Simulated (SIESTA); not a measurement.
InTe under changes of volume

One of the cells (29.218 Å³/atom); the others are scaled copies at fixed shape and fractional positions:

```
Te In
1.0
     0.00000    3.08000    3.08000
     3.08000    0.00000    3.08000
     3.08000    3.08000    0.00000
Te In
1 1
Direct
  0.50000 0.50000 0.50000
  0.00000 0.00000 0.00000
```

| Item | Value |
| --- | --- |
| Program | SIESTA 5.4.2 |
| Functional | LDA |
| Potentials or basis | PseudoDojo 0.4 standard (LDA files) |
| Basis | DZP (energy shift 0.003 Ry; two zetas on semicore shells) |
| Grid cutoff | 500 Ry |
| Energy shift | 0.003 Ry |
| k mesh | 8 × 8 × 8 |
| Occupations | fermi-dirac, width 0.05 eV |
| Spin | no spin polarisation |

| volume (Å³/atom) | energy over the lowest point (meV/atom) | pressure (GPa) |
| --- | --- | --- |
| 27.465 | 11.93 | 2.9 |
| 28.049 | 3.75 | 1.6 |
| 28.634 | 0.00 | 0.5 |
| 29.218 | 0.13 | -0.5 |
| 29.802 | 3.75 | -1.4 |
| 30.387 | 10.54 | -2.3 |
| 30.971 | ? | ? |

Problem. What does the run at 30.971 Å³/atom give?

Solution. Energy over the lowest point 20.14 meV/atom; pressure -3.0 GPa.

Worked out: A Birch-Murnaghan fit of order 3 (a polynomial in V^(-2/3)) to the other rows has its minimum at 28.90 Å³/atom with B0 = V·E''(V) = 50 GPa and B' = 4.6. It gives 20.09 meV/atom at 30.971 Å³/atom, against the run's 20.14, and -dE/dV = -3.0 GPa, against -3.0.

Energies are extrapolated to zero smearing.

Caveats: the basis of atomic orbitals isn't converged, which shifts pressures, moduli and gaps.

Cost: 7 timed runs behind this (LDA single point; inputs of 2 atoms) took 74 to 80 s of wall time each (median 77 s), on one thread of Arm Neoverse N1. Launch command of the longest: `siesta InTe.fdf > InTe.out 2>&1`. The hosts were shared with other jobs.
